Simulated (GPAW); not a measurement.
# PbO (Litharge) (P4/nmm) in GPAW: notebook

The runs below take PbO (Litharge) through band structure, single point, with r2SCAN, TB-mBJ.

Everything below comes from runs of GPAW 26.7.0. Logs are shortened: lines on timing, memory, paths and dates and some standing lists are left out, and cuts for length are marked. The log counts tension as positive stress, the text compression.

**1. The crystal as given**

It takes space group P4/nmm (No. 129, tetragonal). The conventional cell has a = 3.990 Å, b = 3.990 Å, c = 5.010 Å, α = 90.00°, β = 90.00°, γ = 90.00°. Pb (site symmetry 4mm) is surrounded by 4 O at 2.33 Å. O (site symmetry -4m2) has 4 Pb at 2.33 Å as nearest neighbours.

**2. Band structure, r2SCAN**

run.py reads:

```python
from ase import Atoms
from ase.dft.bandgap import bandgap
from ase.io import write
from ase.units import GPa
from gpaw import GPAW, PW

atoms = Atoms(['Pb', 'Pb', 'O', 'O'],
              cell=[[3.99, 0.0, 0.0],
                    [0.0, 3.99, 0.0],
                    [0.0, 0.0, 5.01]],
              scaled_positions=[[0.5, 0.0, 0.76],
                                [0.0, 0.5, 0.24],
                                [0.5, 0.5, 0.0],
                                [0.0, 0.0, 0.0]],
              pbc=True)

calc = GPAW(mode=PW(800),
            xc='MGGA_X_R2SCAN+MGGA_C_R2SCAN',
            kpts={'size': (5, 5, 4), 'gamma': True},
            occupations={'name': 'fermi-dirac', 'width': 0.05},
            nbands=33,
            convergence={'density': 1e-05, 'energy': 1e-05},
            maxiter=150,
            txt='gpaw.txt')
atoms.calc = calc
energy = atoms.get_potential_energy()
forces = atoms.get_forces()
stress = atoms.get_stress()
calc.write('gs.gpw')
write('result.traj', atoms)
print(f'Energy: {energy:.6f} eV')
print('Forces (eV/A):')
print(forces.round(4))
print('Stress (GPa):', (stress / GPa).round(3))
print('Fermi level:', round(calc.get_fermi_level(), 4), 'eV')
print(f'Gap: {bandgap(calc)[0]:.4f} eV, direct: {bandgap(calc, direct=True)[0]:.4f} eV')

path = atoms.cell.bandpath('GXMGZRAZ,XR,MA', npoints=80, eps=1e-4)
bs_calc = calc.fixed_density(kpts=path, symmetry='off', nbands=50,
                             convergence={'bands': 'CBM+6.0', 'eigenstates': 1e-6}, txt='bands.txt')
bs = bs_calc.band_structure()
bs.write('bs.json')
print(f'Gap on the path: {bandgap(bs_calc)[0]:.4f} eV')
```

Potentials or basis: GPAW PAW data sets (gpaw-data 1.2.1), pw.

The run is started by

```console
> OMP_NUM_THREADS=1 python run.py
```

gpaw.txt:

```text
__  _  _
 | _ |_)|_||  |
 |__||  | ||/\| - 26.7.0

Input parameters:
  mode=PW(ecut=800.0),
  convergence={'density': 1e-05, 'energy': 1e-05},
  kpts=MonkhorstPack(size=(5, 5, 4), gamma=True),
  maxiter=150,
  nbands=33,
  occupations=Occupations(name='fermi-dirac', width=0.05),
  xc=XC(name='MGGA_X_R2SCAN+MGGA_C_R2SCAN')

Diagonalizing LCAO Hamiltonian
Converting LCAO to pw mode
   .---------.
  /|         |
 * |         |
 | |  Pb     |
 | |         |
 | |         |
 |Pb---------.
 |/    O    /
 O---------*

Atoms  # Å, Bohr magnetons
|   | symbol |        x |        y |        z |    initial magnetic moments |
|---|--------|----------|----------|----------|-----------------------------|
| 0 |     Pb | 1.995000 | 0.000000 | 3.807600 | ( 0.0000,  0.0000,  0.0000) |
| 1 |     Pb | 0.000000 | 1.995000 | 1.202400 | ( 0.0000,  0.0000,  0.0000) |
| 2 |      O | 1.995000 | 1.995000 | 0.000000 | ( 0.0000,  0.0000,  0.0000) |
| 3 |      O | 0.000000 | 0.000000 | 0.000000 | ( 0.0000,  0.0000,  0.0000) |

Unit cell  # Å
| periodic |        x |        y |        z |  lengths |    angles |
|----------|----------|----------|----------|----------|-----------|
|      yes | 3.990000 | 0.000000 | 0.000000 | 3.990000 | 90.000000 |
|      yes | 0.000000 | 3.990000 | 0.000000 | 3.990000 | 90.000000 |
|      yes | 0.000000 | 0.000000 | 5.010000 | 5.010000 | 90.000000 |

Number of symmetries: 8
Symmetry operations  # r_c * U_cc + t_c -> r_c
|   | kind |            matrix            |
|---|------|------------------------------|
| 0 |  E   |  1, 0, 0,  0, 1, 0,  0, 0, 1 |
| 1 |  σ   |  1, 0, 0,  0,-1, 0,  0, 0, 1 |
| 2 |  C2  |  0, 1, 0,  1, 0, 0,  0, 0,-1 |
| 3 |  S4  |  0, 1, 0, -1, 0, 0,  0, 0,-1 |
| 4 |  S4  |  0,-1, 0,  1, 0, 0,  0, 0,-1 |
| 5 |  C2  |  0,-1, 0, -1, 0, 0,  0, 0,-1 |
| 6 |  σ   | -1, 0, 0,  0, 1, 0,  0, 0, 1 |
| 7 |  C2  | -1, 0, 0,  0,-1, 0,  0, 0, 1 |

BZ-sampling:
  Number of BZ points: 100
  Number of IBZ points: 18

  Monkhorst-Pack size: [5, 5, 4]
  Monkhorst-Pack shift: [0.0, 0.0, 0.125]

K-points  # in reciprocal-cell coordinates
|     |                                coordinates |     weight |
|-----|--------------------------------------------|------------|
|   0 | (  0.00000000,   0.00000000,   0.00000000) | 0.01000000 |
|   1 | (  0.00000000,   0.00000000,   0.25000000) | 0.02000000 |
|   2 | (  0.00000000,   0.00000000,   0.50000000) | 0.01000000 |
|   3 | (  0.20000000,   0.00000000,   0.00000000) | 0.04000000 |
|   4 | (  0.20000000,   0.00000000,   0.25000000) | 0.08000000 |
|   5 | (  0.20000000,   0.00000000,   0.50000000) | 0.04000000 |
|   6 | (  0.20000000,   0.20000000,   0.00000000) | 0.04000000 |
|   7 | (  0.20000000,   0.20000000,   0.25000000) | 0.08000000 |
|   8 | (  0.20000000,   0.20000000,   0.50000000) | 0.04000000 |
|   9 | (  0.40000000,   0.00000000,   0.00000000) | 0.04000000 |
| ... |                                            |            |
|  17 | (  0.40000000,   0.40000000,   0.50000000) | 0.04000000 |

Plane wave coefficients: 4111
Cutoff: 800.0 eV

Spin-components: 1 (collinear spins)
Bands:           33
Projectors:      22
Spin-degeneracy: 2
Datatype:        complex128

Parallelization:
  kpt:    1
  domain: 1
  band:   1

Density:
  Valence electrons: 40.0
  Components: 1
  Grid points: [27 27 35]
  Charge: 0.0  # |e|

Potential:
  Grid points: [27 27 35]

species:
  Pb:
    name:    Lead
    Z:       82.0
    valence: 14
    core:    68
    charge:  0.0  # [|e|]
    compensation charges:
      type: gauss
      rc: 0.38  # [Å]
      lmax: 2
    cutoffs:
      filter: 2.36  # [Å]
      core: 2.43  # [Å]
    projectors
    | kind |    occ | energy [eV] | rcut [Å] |
    |------|--------|-------------|----------|
    |   6s |  2.000 |     -11.969 |    1.259 |
    |   6p |  2.000 |      -3.506 |    1.275 |
    |   5d | 10.000 |     -21.211 |    1.217 |
    |    s |        |      15.243 |    1.259 |
    |    p |        |      23.705 |    1.275 |
    |    d |        |       6.001 |    1.217 |

    Using partial waves for Pb as LCAO basis

  O:
    name:    Oxygen
    Z:       8.0
    valence: 6
    core:    2
    charge:  0.0  # [|e|]
    compensation charges:
      type: gauss
      rc: 0.21  # [Å]
      lmax: 2
    cutoffs:
      filter: 1.17  # [Å]
      core: 0.83  # [Å]
    projectors
    | kind |    occ | energy [eV] | rcut [Å] |
    |------|--------|-------------|----------|
    |   2s |  2.000 |     -23.961 |    0.688 |
    |   2p |  4.000 |      -9.029 |    0.598 |
    |    s |        |       3.251 |    0.688 |
    |    p |        |      18.182 |    0.598 |
    |    d |        |       0.000 |    0.619 |

    Using partial waves for O as LCAO basis

Reference energy: -1138630.631331  # eV

eigensolver:
  PPCG
  Converge bands: occupied
  niter=2

density mixing:
  MSR1-Mixer
  Pratt-step length: 0.05
  Maximum mixing coefficient: 0.75
  Old densities: 10
  SVD Regularization: 0.005
  Good broyden scale: 1.0
  Trust region scale: 1.0
  Backstep threshold: 4.0
  History deletion threshold: 6.0
  Fourier metric: weight=20.0, sigma=0.015

occupation numbers:
  Fermi-Dirac:
    width: 0.0500  # eV

poisson solver:
  ecut: 6400.0  # eV

xc functional:
  name: MGGA_X_R2SCAN+MGGA_C_R2SCAN with 2 nearest neighbor stencil

convergence criteria:
[... 6 lines left out ...]
|iter     | |      energy | eigst |  dens |
|---------|-|-------------|-------|-------|
|iter:   1| |  -73.458134 | +0.18 |       |
|iter:   2| |  -61.033371 | -0.88 | -0.97 |
|iter:   3| |  -58.749509 | -0.38 | -1.01 |
|iter:   4| |  -58.619494 | -1.66 | -1.44 |
|iter:   5| |  -58.641901 | -2.56 | -1.69 |
|iter:   6| |  -58.640809 | -4.02 | -2.63 |
|iter:   7| |  -58.641108 | -4.59 | -2.98 |
|iter:   8| |  -58.641082c| -5.31 | -3.52 |
|iter:   9| |  -58.641082c| -6.09 | -3.86 |
|iter:  10| |  -58.641083c| -7.24 | -4.53 |
|iter:  11| |  -58.641083c| -7.46c| -4.93 |
|iter:  12| |  -58.641083c| -7.82c| -5.47c|

Converged in 12 steps
Energy contributions relative to reference atoms: (reference = -1138630.631331)

Energy contributions:
  Kinetic:          59.166869
  Coulomb:         -56.528102
  Zero:              0.045571
  External:          0.000000
  Xc:              -61.325421
  Entropy:          -0.000000
  Spinorbit:         0.000000
  ----------------------------
  Free energy:     -58.641083
  Extrapolated:    -58.641083

dipole moment: (-27.889261, -27.889261, -28.188301)  # |e|*Ang

Fermi level: 6.324
Eigenvalues  # (at kpt = [0.000, 0.000, 0.000])
| band index |      eig [eV] | occ [0-2] |
|------------|---------------|-----------|
|          0 |       -13.919 |     2.000 |
|        ... |               |           |
|         12 |        -1.803 |     2.000 |
|         13 |        -1.464 |     2.000 |
|         14 |         1.044 |     2.000 |
|         15 |         1.044 |     2.000 |
|         16 |         3.587 |     2.000 |
|         17 |         3.665 |     2.000 |
[... 8 lines left out ...]
|         26 |        13.230 |     0.000 |
|         27 |        14.020 |     0.000 |
|        ... |               |           |
|         32 |        22.496 |     0.000 |

Gap: 1.884 eV
Transition (v -> c):
  (s=0, k=0, n=19, [0.00, 0.00, 0.00]) -> (s=0, k=15, n=20, [0.40, 0.40, 0.00])
Direct/indirect transitions are different
Direct gap: 2.812 eV
Transition at: (s=0, k=0, n=19, [0.00, 0.00, 0.00])

Forces  # eV/Ang
|       x |       y |        z |
|---------|---------|----------|
| 0.00000 | 0.00000 |  0.40801 |  # Pb   0
| 0.00000 | 0.00000 | -0.40801 |  # Pb   1
| 0.00000 | 0.00000 |  0.00000 |  # O    2
| 0.00000 | 0.00000 |  0.00000 |  # O    3

Stress tensor  # eV/Ang^3
|        x |        y |        z |
|----------|----------|----------|
| 0.004022 | 0.000000 | 0.000000 |
| 0.000000 | 0.004022 | 0.000000 |
| 0.000000 | 0.000000 | 0.004422 |

# Writing to gs.gpw (mode='')
```

bands.txt:

```text
Diagonalizing LCAO Hamiltonian
Converting LCAO to pw mode
convergence criteria:
- Maximum integral of absolute [eigenst]ate change: 1e-06 eV^2 / valence electron
maximum number of iterations: 150

SCF iterations
|iter     | |      energy | eigst |  dens |
|---------|-|-------------|-------|-------|
[... 87 lines left out ...]
         [0.        , 0.5       , 0.5       ],
         [0.5       , 0.5       , 0.        ],
         [0.5       , 0.5       , 0.07142857],
         [0.5       , 0.5       , 0.14285714],
         [0.5       , 0.5       , 0.21428571],
         [0.5       , 0.5       , 0.28571429],
         [0.5       , 0.5       , 0.35714286],
         [0.5       , 0.5       , 0.42857143],
         [0.5       , 0.5       , 0.5       ]])),
  maxiter=150,
  nbands=50,
  occupations=Occupations(name='fermi-dirac', width=0.05),
  symmetry=Symmetry(point_group=False, time_reversal=False),
  xc=XC(name='MGGA_X_R2SCAN+MGGA_C_R2SCAN')
```

It took 9.8 min on 1 thread of Arm Neoverse V2, shared host; peak memory 0.73 GiB.

Results:

| Quantity | Value |
| --- | --- |
| Free energy | -58.6411 eV |
| Pressure | -0.7 GPa |
| Largest force | 0.408 eV/Å |
| Band gap along the path | 1.43 eV, indirect (least direct gap 2.55 eV) |

Forces on the atoms (eV/Å):
```
Pb   0.000  0.000  0.408
Pb   0.000  0.000 -0.408
O    0.000  0.000  0.000
O    0.000  0.000  0.000
```

Levels at the corners of the path, in eV from the valence-band top:
```tsv
point	band 17	band 18	band 19	band 20	band 21	band 22	band 23	band 24
Γ	-1.82	-1.74	-1.74	0.00	2.81	5.91	5.91	5.92
X	-3.09	-3.09	-1.75	-1.75	3.74	3.74	7.02	7.02
M	-1.76	-1.76	-1.12	-1.12	1.43	1.43	5.64	5.64
Γ	-1.82	-1.74	-1.74	0.00	2.81	5.91	5.91	5.92
Z	-1.86	-1.77	-1.77	-1.04	2.39	4.26	4.26	4.45
R	-3.05	-3.05	-1.08	-1.08	3.37	3.37	6.63	6.63
A	-2.36	-2.36	-1.12	-1.12	3.71	3.71	5.17	5.17
Z	-1.86	-1.77	-1.77	-1.04	2.39	4.26	4.26	4.45
X	-3.09	-3.09	-1.75	-1.75	3.74	3.74	7.02	7.02
R	-3.05	-3.05	-1.08	-1.08	3.37	3.37	6.63	6.63
M	-1.76	-1.76	-1.12	-1.12	1.43	1.43	5.64	5.64
A	-2.36	-2.36	-1.12	-1.12	3.71	3.71	5.17	5.17
```

Caveat: the PAW data sets were made with another functional, which shifts forces and pressure a little; spin-orbit coupling is left out, which moves the levels of the heavy elements.

**3. Single point, TB-mBJ**

run.py reads:

```python
from ase import Atoms
from ase.dft.bandgap import bandgap
from ase.io import write
from gpaw import GPAW, PW

atoms = Atoms(['Pb', 'Pb', 'O', 'O'],
              cell=[[3.99, 0.0, 0.0],
                    [0.0, 3.99, 0.0],
                    [0.0, 0.0, 5.01]],
              scaled_positions=[[0.5, 0.0, 0.76],
                                [0.0, 0.5, 0.24],
                                [0.5, 0.5, 0.0],
                                [0.0, 0.0, 0.0]],
              pbc=True)

calc = GPAW(mode=PW(800),
            xc='TB09',
            kpts={'size': (6, 6, 4), 'gamma': True},
            occupations={'name': 'fermi-dirac', 'width': 0.05},
            nbands=33,
            convergence={'density': 1e-05, 'energy': 1e-05},
            eigensolver='cg',
            maxiter=150,
            txt='gpaw.txt')
atoms.calc = calc
energy = atoms.get_potential_energy()
calc.write('gs.gpw')
write('result.traj', atoms)
print('Fermi level:', round(calc.get_fermi_level(), 4), 'eV')
print(f'Gap: {bandgap(calc)[0]:.4f} eV, direct: {bandgap(calc, direct=True)[0]:.4f} eV')
```

Potentials or basis: GPAW PAW data sets for LDA (gpaw-data 1.2.1), pw.

The run is started by

```console
> OMP_NUM_THREADS=1 python run.py
```

It took 5.1 min on 1 thread of Arm Neoverse V2, shared host; peak memory 0.4 GiB.

The run converged. Its results:

```
Band gap on the k mesh : 1.63 eV, indirect (least direct gap 3.00 eV)
```

Levels at points of the mesh, in eV from the valence-band top:
```
           k point  band 17  band 18  band 19  band 20  band 21  band 22  band 23  band 24
(0.00, 0.00, 0.00)    -2.06    -1.96    -1.96     0.00     3.00     5.86     5.86     6.31
(0.00, 0.00, 0.50)    -2.10    -1.98    -1.98    -1.19     2.89     4.42     4.42     4.72
(0.50, 0.00, 0.00)    -3.21    -3.21    -1.76    -1.76     3.89     3.89     7.05     7.05
(0.50, 0.00, 0.50)    -3.18    -3.18    -1.17    -1.17     3.50     3.50     6.68     6.68
(0.50, 0.50, 0.00)    -1.70    -1.70    -1.38    -1.38     1.63     1.63     5.86     5.86
(0.50, 0.50, 0.50)    -2.20    -2.20    -1.38    -1.38     3.69     3.69     5.42     5.42
```

Caveat: a model potential gives levels but no total energy; the PAW data sets were made with another functional, which shifts forces and pressure a little; spin-orbit coupling is left out, which as a rule narrows the gap of such compounds by several tenths of an eV.
